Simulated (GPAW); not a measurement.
The system is Zn.

```
Zn
1.0
     2.67000    0.00000    0.00000
    -1.33500    2.31229    0.00000
     0.00000    0.00000    4.96600
Zn
2
Direct
  0.66667 0.33333 0.75000
  0.33333 0.66667 0.25000
```

- Program: GPAW 26.7.0
- Task: relaxation of cell and atoms
- Functional: PBEsol
- Potentials or basis: PAW data sets generated in the run's folder for this functional
- Cutoff: 600 eV
- Basis: pw
- k mesh: 10 × 10 × 5
- Occupations: fermi-dirac, width 0.05 eV
- Spin: no spin polarisation

At the start: pressure -6.0 GPa; volume 15.33 Å³/atom.

Problem. How do energy, volume and symmetry change on relaxing?

Solution. Over 6 steps the energy falls by 22.8 meV/atom and the volume is 14.18 Å³/atom (-7.5 %); space group P6_3/mmc (No. 194, to 0.05 Å).

Step by step:
```
step  energy change (eV)  largest force (eV/Å)  pressure (GPa)  volume (Å³)
   1              0.0000                0.0000           -5.96        30.66
   2             -0.0132                0.0000           -5.16        30.29
   3             -0.0441                0.0000            0.73        28.22
   4             -0.0450                0.0000           -0.17        28.48
   5             -0.0451                0.0000           -0.15        28.46
   6             -0.0456                0.0000            0.02        28.35
```

Final structure:
```
Zn
1.0
     2.60295    0.00000    0.00000
    -1.30147    2.25422    0.00000
     0.00000    0.00000    4.83162
Zn
2
Direct
  0.66667 0.33333 0.75000
  0.33333 0.66667 0.25000
```

Caveat: the real-space grid changes only in steps as the cell moves.

Cost: the PBEsol cell relaxation behind this (2 atoms in its input) took 3.6 min on one thread of Intel Xeon at 2.5 GHz (Skylake/Cascade Lake). The host was shared with other jobs.
